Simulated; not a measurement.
# TiPd: course of a relaxation

These are results of DFT r2SCAN, scalar-relativistic, plane waves, PAW, not measurements. (500 eV cutoff, 16×16×16 k-mesh, Gaussian smearing of 0.10 eV, no spin polarisation)

What was changed: uniaxial strain along c, with a, b and atoms relaxed: -4.5 %.

Command:

```bash
dft run input.yaml --threads 1 --pin off --max-ram 2560MiB --backend cpu --events-out ev --progress --plain --runs-dir out
```

Input:

```yaml
crystal:
  lattice:
    - [3.1908886127, 0.0, 0.0]
    - [0.0, 3.1908886127, 0.0]
    - [0.0, 0.0, 3.0133978988]
  atoms:
    - { symbol: Ti, position: [0.5, 0.5, 0.5] }
    - { symbol: Pd, position: [0.0, 0.0, 0.0] }
basis:
  ecutwfc: 500
kpoints:
  mp_grid: { grid: [16, 16, 16] }
hamiltonian:
  xc: r2scan
scf:
  occupations: { method: gaussian, width: 0.1 }
output:
  forces: true
  stress: true
  eigenvalues: true
relax:
  adjacent_minimum: "off"
  f_tol: 0.008
  max_steps: 40
  cell: { stress_tol: 0.015, fix: [c, angles] }
```

F is the free energy. Steps run on the plane waves of an earlier cell, but the last one, and at times one on the way, on a freshly chosen basis, so a repeated geometry can differ a little in energy. The held parts of the cell keep their stress, so P needn't end at zero.

Steps:

```csv
step,F − F(1) (eV),largest force component (eV/Å),V (Å³/atom),P (GPa)
1,0.0000,0.000,15.341,3.86
2,-0.0055,0.000,16.001,-3.35
3,-0.0104,0.000,15.758,-0.88
4,-0.0105,0.000,15.744,-0.73
5,-0.0115,0.000,15.744,-0.71
6,-0.0115,0.000,15.746,-0.74
7,-0.0115,0.000,15.746,-0.74
```

Relaxed structure:

```xyz
2
Lattice="3.2327 0.0000 0.0000 0.0000 3.2327 0.0000 0.0000 0.0000 3.0134" Properties=species:S:1:pos:R:3 pbc="T T T"
Ti    1.6164    1.6164    1.5067
Pd    0.0000    0.0000    0.0000
```

The structure is tetragonal, space group P4/mmm (No. 123). The conventional cell has a = 3.233 Å, b = 3.233 Å, c = 3.013 Å, α = 90.00°, β = 90.00°, γ = 90.00°. Ti (site symmetry 4/mmm) has 8 Pd at 2.74 Å and 2 Ti at 3.01 Å as nearest neighbours. Pd (site symmetry 4/mmm) is surrounded by 8 Ti at 2.74 Å and 2 Pd at 3.01 Å.

The run converged. Time: 3.1 min on 1 thread of Arm Neoverse V2, with other jobs on the host, peak memory 0.6 GiB.